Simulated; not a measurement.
# Run, Cu3SbS4

Input file of the program:

```yaml
crystal:
  lattice:
    - [-2.71256365, 2.71256365, 5.41561765]
    - [2.71256365, -2.71256365, 5.41561765]
    - [2.71256365, 2.71256365, -5.41561765]
  atoms:
    - { symbol: S, position: [0.61685, 0.61685, 0.49154] }
    - { symbol: S, position: [0.38315, 0.87469, 0.0] }
    - { symbol: S, position: [0.12531, 0.12531, 0.50846] }
    - { symbol: S, position: [0.87469, 0.38315, 0.0] }
    - { symbol: Sb, position: [0.0, 0.0, 0.0] }
    - { symbol: Cu, position: [0.25, 0.75, 0.5] }
    - { symbol: Cu, position: [0.75, 0.25, 0.5] }
    - { symbol: Cu, position: [0.5, 0.5, 0.0] }
  symmetry: { detect: false, time_reversal: true }
kpoints:
  mp_grid: { grid: [5, 5, 5], shift: [0, 0, 0] }
  band_path:
    path:
      - [0.0, 0.0, 0.0]
      - [0.0, 0.0, 0.5]
      - [0.25, 0.25, 0.25]
      - [0.0, 0.5, 0.0]
      - [0.0, 0.0, 0.0]
      - [0.5, 0.5, -0.5]
      - [0.31271969, 0.68728031, -0.31271969]
      - [-0.31271969, 0.31271969, 0.31271969]
      - [0.0, 0.0, 0.0]
      - [0.0, 0.0, 0.5]
      - [-0.12543938, 0.12543938, 0.5]
    npoints: 6
magnetization:
  spin_polarized: true
scf:
  occupations: { method: fermi_dirac }
  lower_state_search: "off"
  max_iter: 200
hamiltonian:
  pseudopotentials: { kind: paw }
  xc: r2scan
  hubbard:
    projectors: all-electron-ortho-atomic
    sites: [{ species: Cu, l: d, u_eff: 4.5 }]
basis:
  ecutwfc: 500
  fft_grid_basis: typed
output:
  forces: true
  stress: true
  eigenvalues: true
  bader: true
  populations: true
  elf: true
  write_potential: true
  volumetric_format: npy
  dos:
    e_range: [-12, 8]
    de: 0.05
    projected: { site_lists: { Cu: [Cu], S: [S], Sb: [Sb] } }
checkpoint:
  read: saved_state
```

The run starts from an earlier solution of this cell. The state carries no moments; the state need not be the lowest.

Excerpt of what it printed:

```
SCF iter   1: F=-30017.3529 eV  Δρ=1.87e-3  dr2=4.90e-3  dr2_τ=2.47e-4  dr2_m=0.00e0  M=0.000 μB ∫|m|=0.000 μB
SCF iter   2: F=-30017.3561 eV  Δρ=1.20e-3  dr2=1.25e-3  dr2_τ=1.96e-4  dr2_m=0.00e0  M=0.000 μB ∫|m|=0.000 μB
SCF iter   3: F=-30017.3563 eV  Δρ=6.94e-4  dr2=5.87e-4  dr2_τ=5.64e-5  dr2_m=0.00e0  M=0.000 μB ∫|m|=0.000 μB
SCF iter   4: F=-30017.3566 eV  Δρ=1.19e-4  dr2=6.81e-5  dr2_τ=2.07e-7  dr2_m=0.00e0  M=0.000 μB ∫|m|=0.000 μB
SCF iter   5: F=-30017.3565 eV  Δρ=6.20e-5  dr2=1.74e-5  dr2_τ=1.58e-7  dr2_m=0.00e0  M=0.000 μB ∫|m|=0.000 μB
SCF iter   6: F=-30017.3565 eV  Δρ=3.90e-5  dr2=6.54e-6  dr2_τ=4.71e-8  dr2_m=0.00e0  M=0.000 μB ∫|m|=0.000 μB
SCF iter   7: F=-30017.3566 eV  Δρ=1.71e-5  dr2=1.45e-6  dr2_τ=1.30e-8  dr2_m=0.00e0  M=0.000 μB ∫|m|=0.000 μB
SCF iter   8: F=-30017.3566 eV  Δρ=6.23e-6  dr2=9.57e-8  dr2_τ=3.27e-9  dr2_m=0.00e0  M=0.000 μB ∫|m|=0.000 μB
Magnetization: 0.0000 μB (48.0000 up, 48.0000 down)
Absolute magnetization: 0.0000 μB (∫|ρ↑−ρ↓|)
Spin contamination: 0.0000 ħ² per cell (⟨S²⟩ above its minimum at these occupations)
Per-site moments (μB) at R_I (Å): [(0.0, 0.9586), (0.0, 0.9586), (0.0, 0.9586), (0.0, 0.9586), (0.0, 0.9895), (0.0, 0.9586), (0.0, 0.9586), (0.0, 0.9679)]
Free energy (F): -30017.3566 eV
Harris-Foulkes:  -30017.3566 eV  (|F-HF|=1.30e-7)
Internal energy: -30017.3518 eV  (E = F + TS)
E sigma→0 (E₀):  -30017.3542 eV
Entropy (-TS):   -0.0048 eV (-0.595 meV/atom)
Fermi energy:    8.0581 eV
--- Per-component energies (eV) ---
  E_band       = -1819.5589
  E_kinetic    = 1532.6650
  E_local      = -19254.0815  (includes V_loc(G=0)·N_el)
  E_nonlocal   = 1705.9754
  E_hartree    = 8562.4185
  E_xc         = -738.9552
  E_vxc        = -844.4033  (∫ρ·V_xc dr)
  E_hubbard    = 0.9294  (on-site DFT+U / exact-exchange correction)
  E_vhub       = -64.6967  (the Hubbard potential's part of the band-sum identity)
  E_paw        = -12112.1977  (= ΣΔE_a)
  E_vpaw       = -2070.1292  (= ΣTr[D̂ρ^β])
  E_aug_tail   = 0.0005  (compensation charges beyond the density's cutoff)
  E_vtau       = 50.3142  (kinetic-family band-sum trace: ∫τ·v_τ [+ j·A + Jᵃ·Aᵃ] dr)
  E_ewald      = -9713.2698
  E_core_change = -0.8364  (= ΣΔE_core)
  E_smearing   = -0.0048  (= −TS)
--- Forces (eV/Å), atoms counted from 1 ---
  atom   1  S     -0.0046    -0.0046    -0.0023
  atom   2  S     -0.0046     0.0046     0.0022
  atom   3  S      0.0046     0.0046    -0.0022
  atom   4  S      0.0046    -0.0046     0.0022
  atom   5  Sb     0.0000     0.0000     0.0000
  atom   6  Cu     0.0000     0.0000     0.0000
  atom   7  Cu     0.0000     0.0000     0.0000
  atom   8  Cu     0.0000     0.0000     0.0000
--- Stress (GPa, compression-positive) ---
       -1.0472       0.0000       0.0000
        0.0000      -1.0472       0.0000
        0.0000       0.0000      -1.0451
  P = ⅓ Tr σ = -1.0465 GPa (-10.465 kbar)
--- Löwdin populations: 8 sites ---
  site symbol       q [e]    m [muB]
     0      S      6.5594     0.0000
     1      S      6.5594     0.0000
     2      S      6.5594     0.0000
     3      S      6.5594     0.0000
     4     Sb     13.8378     0.0000
     5     Cu     18.4294     0.0000
     6     Cu     18.4294     0.0000
     7     Cu     18.4331     0.0000
  spilling = 0.0066 (of n_electrons = 96.0000)
--- Bader charges: 8 sites ---
  site symbol  charge [e]  shift [e]    m [muB]
     0      S     -0.7672     0.0004     0.0000
     1      S     -0.7672     0.0004     0.0000
     2      S     -0.7672     0.0004     0.0000
     3      S     -0.7672     0.0004     0.0000
     4     Sb      1.5652     0.0023     0.0000
     5     Cu      0.4987     0.0004     0.0000
     6     Cu      0.4987     0.0004     0.0000
     7     Cu      0.5063     0.0000     0.0000
```

Absolute energies hang on the potentials; compare differences alone.

Origin: a database entry at a rescaled volume. Caveats: the input typed no starting moments.

Cost: the run behind this (8 atoms in its input) needed 5.1 min (wall time) on one thread (processor not recorded). The program was a development build.
